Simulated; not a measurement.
The system is CSO.

```
S O C
1.0
     2.60072   -3.62786    0.00000
     2.60072    3.62786    0.00000
    -0.93099    0.00000    4.14162
S O C
1 1 1
Cartesian
  0.6916 0.0000 4.1354
  3.6703 0.0000 1.8075
  2.7876 0.0000 1.0286
```

The cell comes from a database or a generator and needn't be the stable form of this composition.

Base run:

| Quantity | Value |
| --- | --- |
| Program | unnamed code |
| Functional | PBEsol |
| Potentials or basis | built-in PAW |
| Cutoff | 420 eV |
| Density cutoff | 1680 eV |
| k mesh | 7 × 7 × 7 |
| Occupations | fermi-dirac, width 0.05 eV |
| Spin | no spin polarisation |

Its results: band gap on the k mesh 4.90 eV, indirect (least direct gap 4.98 eV); pressure -0.6 GPa; largest force 1.078 eV/Å.

The run is repeated on the same cell with these changes: functional from PBEsol to r2SCAN; cutoff from 420 eV to 500 eV; density cutoff from 1680 eV to 2000 eV. What comes out?

Band gap on the k mesh 5.37 eV, indirect (least direct gap 5.45 eV); pressure -1.7 GPa; largest force 1.654 eV/Å.

r2SCAN gives the wider gap, since meta-GGAs in the generalised Kohn-Sham scheme recover part of the derivative discontinuity.

Caveats: the PAW data sets come from PBE, with cores solved anew for the run's functional, which leaves a small shift of forces and pressure; forces of over 1 eV/Å show positions far from the minimum, so gaps and moduli don't describe the material at rest.

Not every run made on this cell is shown here.

Wall times with 3 atoms in the input: PBEsol band structure, 21 s on 2 threads of Arm Neoverse N1; r2SCAN band structure, 29 s on 2 threads of Arm Neoverse V1. Launch command: `dft run input.yaml --threads 2 --pin off --max-ram 5632MiB --backend cpu --events-out ev --progress --plain --runs-dir out`. Each time covers all that its run computed. The hosts were shared, and the program was a development build.
